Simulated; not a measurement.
AlGaN₂ (P-4m2) from a database structure, relaxed with r2SCAN in a PAW code. It is tetragonal, P-4m2 (No. 115); a = 3.138 Å, c = 4.423 Å in the conventional setting, 10.89 Å³ an atom. Al has 4 N at 1.89 Å; Ga has 4 N at 1.95 Å; N has 2 Al at 1.89 Å and 2 Ga at 1.95 Å.

The axes x, y and z are those of this cell:
```
Al Ga N
1.0
     3.13847    0.00000    0.00000
     0.00000    3.13847    0.00000
     0.00000    0.00000    4.42272
Al Ga N
1 1 2
Direct
  0.50000 0.50000 0.50000
  0.00000 0.00000 0.00000
  0.50000 0.00000 0.73909
  0.00000 0.50000 0.26091
```

Unstrained: With PBE the gap is 2.852 eV and direct, at Γ. The r2SCAN gap is direct at Γ: 3.369 eV. The HSE06 gap is direct at Γ: 4.164 eV. Meshes: PBE 8×8×6, r2SCAN 8×8×6, HSE06 6×6×4. Strains are changes of length per length. After each strain the atoms were relaxed again with r2SCAN within the symmetry that the strain leaves, so tilts or polar shifts that break it weren't tested; points keep the names that they have in the unstrained zone. Calculated for a static, non-magnetic cell.

**Question.** Estimate what biaxial +2.22 % in x and y, z held does to the gap.

**Answer.** PBE: the gap goes from 2.852 to 2.558 eV (-0.294 eV); with r2SCAN the top three valence levels at Γ, grouped 2+1 from the top over 214 meV, become 2+1 over 106 meV. r2SCAN: the gap goes from 3.369 to 3.057 eV (-0.312 eV). HSE06: the gap goes from 4.164 to 3.827 eV (-0.337 eV). The r2SCAN energy rises by 14.6 meV an atom.

**Question.** Estimate what isotropic +4.86 % on every length does to the gap.

**Answer.** PBE: the gap goes from 2.852 to 1.845 eV (-1.007 eV); with r2SCAN the top three valence levels at Γ, grouped 2+1 from the top over 214 meV, become 2+1 over 151 meV. r2SCAN: the gap goes from 3.369 to 2.303 eV (-1.066 eV). HSE06: the gap goes from 4.164 to 3.012 eV (-1.152 eV). The r2SCAN energy rises by 127.1 meV an atom.

**Question.** Estimate what uniaxial -2.16 % along z, other directions held does to the gap.

**Answer.** PBE: the gap goes from 2.852 to 3.037 eV (+0.185 eV); with r2SCAN the top three valence levels at Γ, grouped 2+1 from the top over 214 meV, become 2+1 over 143 meV. r2SCAN: the gap goes from 3.369 to 3.562 eV (+0.193 eV). HSE06: the gap goes from 4.164 to 4.371 eV (+0.207 eV). The r2SCAN energy rises by 4.7 meV an atom.

**Question.** Estimate what isotropic +1.53 % on every length does to the gap.

**Answer.** PBE: the gap goes from 2.852 to 2.523 eV (-0.329 eV); with r2SCAN the top three valence levels at Γ, grouped 2+1 from the top over 214 meV, become 2+1 over 190 meV. r2SCAN: the gap goes from 3.369 to 3.021 eV (-0.348 eV). HSE06: the gap goes from 4.164 to 3.790 eV (-0.374 eV). The r2SCAN energy rises by 13.9 meV an atom.

The meshes of the hybrids are coarse, so their gaps aren't converged to the digits shown.

The splittings at Γ are without spin-orbit coupling, which regroups them where it is of like size or larger.

Wall times with 4 atoms in the input: PBE single point (5 runs), 1.8 to 2 s each; r2SCAN single point (5 runs), 4.1 to 5.5 s each; HSE06 single point (5 runs), 32 to 41 s each. They ran on 4 threads of Arm Neoverse V1. Launch command: `dft run input.yaml --threads 4 --pin off --max-ram 4608MiB --backend cpu --events-out ev --progress --plain --runs-dir out`. The times give a sense of scale, and aren't a controlled comparison. The hosts were shared, and the program was a development build.
